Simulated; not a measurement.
# From barrier to diffusion: Mo in TaN

Method: DFT PBE, scalar-relativistic, plane waves, PAW. Run with 420 eV cutoff, 4×5×5 k-mesh, shifted by half a step, Gaussian smearing of 0.10 eV, no spin polarisation.

Host crystal, relaxed:

```yaml
crystal:
  lattice:
    - [2.95018, 0.00000, 0.00000]
    - [-1.47509, 2.55493, 0.00000]
    - [0.00000, 0.00000, 2.89777]
  atoms:
    - { symbol: Ta, position: [0.33333, 0.66667, 0.50000] }
    - { symbol: N, position: [0.00000, 0.00000, 0.00000] }
```

In a supercell of 16 host sites, Mo trades places with a neighbouring Ta vacancy, moving 2.90 Å. Climbing-image nudged elastic band at fixed cell; the order of the saddle wasn't checked, and the small cell leaves errors of about a tenth of an eV.

Spin-orbit coupling is left out, which matters for the bands and energies of heavy elements.

```tsv
image	path (Å)	E − E(0) (eV)
0	0.00	0.000
1	0.40	1.122
2	0.80	2.191
3	1.34	1.568
4	1.87	1.918
5	2.41	1.702
6	2.94	0.000
```

Task: What are the barriers forward and back, and what attempt frequency does the shape suggest?

Result: Forward 2.19 eV, back 2.19 eV, the ends being level. For a sinusoidal profile E_b sin²(πx/l), with the Mo atom alone moving, ν = (1/l)√(E_b/2m) = 3.6×10¹² s⁻¹, within an order of magnitude of the customary 10¹³ s⁻¹; a true prefactor needs the vibrations at the minimum and at the saddle.

Task: With ν = 10¹³ s⁻¹, how often does the exchange happen at 300, 600 and 1000 K once atom and vacancy are neighbours, taking the host as solid throughout? Does that give the diffusivity?

Result: k = ν exp(−E_b/k_BT):
```tsv
T (K)	k (1/s)	wait (s)
300	1.6×10⁻²⁴	6.4×10²³
600	3.9×10⁻⁶	2.5×10⁵
1000	91	0.011
```

No. The atom can jump only when a vacancy is beside it, so where vacancies are thermal the activation energy of diffusion adds the vacancy's formation energy less any binding to Mo; where doping, quenching or off-stoichiometry fixes their number, it doesn't. And repeated exchanges only swap the two back and forth: Mo gets on when the vacancy moves round it by other jumps, which the correlation factor counts. An error of 0.1 eV in the barrier changes k by a factor of 48 at 300 K and 3.2 at 1000 K.

Cost: 1 run of about 33 core-minutes, on Intel Xeon (Ice Lake) (shared hosts).